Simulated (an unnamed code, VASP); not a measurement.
## One calculation of VO2, two programs

```
V O
1.0
     6.01500   -1.84650    0.00000
     6.01500    1.84650    0.00000
    -1.78036    0.00000    6.16820
V O
4 8
Direct
  0.09800 0.09800 0.70000
  0.90200 0.90200 0.30000
  0.19500 0.19500 0.27500
  0.80500 0.80500 0.72500
  0.26200 0.26200 0.62700
  0.73800 0.73800 0.37300
  0.06600 0.06600 0.40500
  0.93400 0.93400 0.59500
  0.13700 0.13700 0.00900
  0.86300 0.86300 0.99100
  0.35800 0.35800 0.27100
  0.64200 0.64200 0.72900
```

Alike in both runs: task single point; functional PBE; k mesh 8 × 8 × 5; occupations gaussian, width 0.013 eV; collinear spin, ferromagnetic start.

|  | VASP | unnamed code |
| --- | --- | --- |
| version | VASP 6.6.1 | unnamed code |
| potentials or method | VASP PAW PBE potentials, release 64 (V_sv, O) | unnamed-code PAW |
| plane-wave cutoff (eV) | 520 | 420 |
| valence electrons in the cell | 100 | 100 |

VASP gave:

```
gap on the k mesh at the Fermi level (eV)                     : none
pressure (GPa)                                                : 5.0
largest component of the traceless stress (GPa)               : 9.47
rms of the force components (eV/Å)                            : 1.057
net moment per atom (μB)                                      : 0.33
size of the moment on the site where the two differ most (μB) : 1.21
```

Problem. What did the unnamed code give for the same quantities?

Solution. gap on the k mesh at the Fermi level (eV): none; pressure (GPa): 4.0; largest component of the traceless stress (GPa): 9.00; rms of the force components (eV/Å): 1.025; net moment per atom (μB): 0.33; size of the moment on the site where the two differ most (μB): 0.92.

Site moments also hang on the region over which each program counts them. Atom by atom the forces differ by 0.067 eV/Å (rms over components). A gap of «none» marks a metal or a gap that the smearing closes.

Caveats: semilocal functionals often make such compounds metallic where correlation or magnetic order opens a gap, which also shifts bond lengths; forces of over 1 eV/Å show positions far from the minimum, so gaps and moduli don't describe the material at rest; the pressure holds a Pulay correction of +0.7 GPa for the finite cutoff (unnamed code). With open d or f shells a metallic result of PBE can be an artefact of self-interaction; +U or a hybrid may open a gap.

Cost of the runs:

- unnamed code: 29 s of wall time on 4 threads of an Intel Xeon 6975P-C (Granite Rapids), started by `dft run input.yaml --threads 4 --pin off --max-ram 11264MiB --backend cpu --events-out ev --progress --plain --runs-dir out`.

Each run was timed once on a host shared with other jobs, which can slow it. A time includes anything else that the run computed. The unnamed code was a development build.
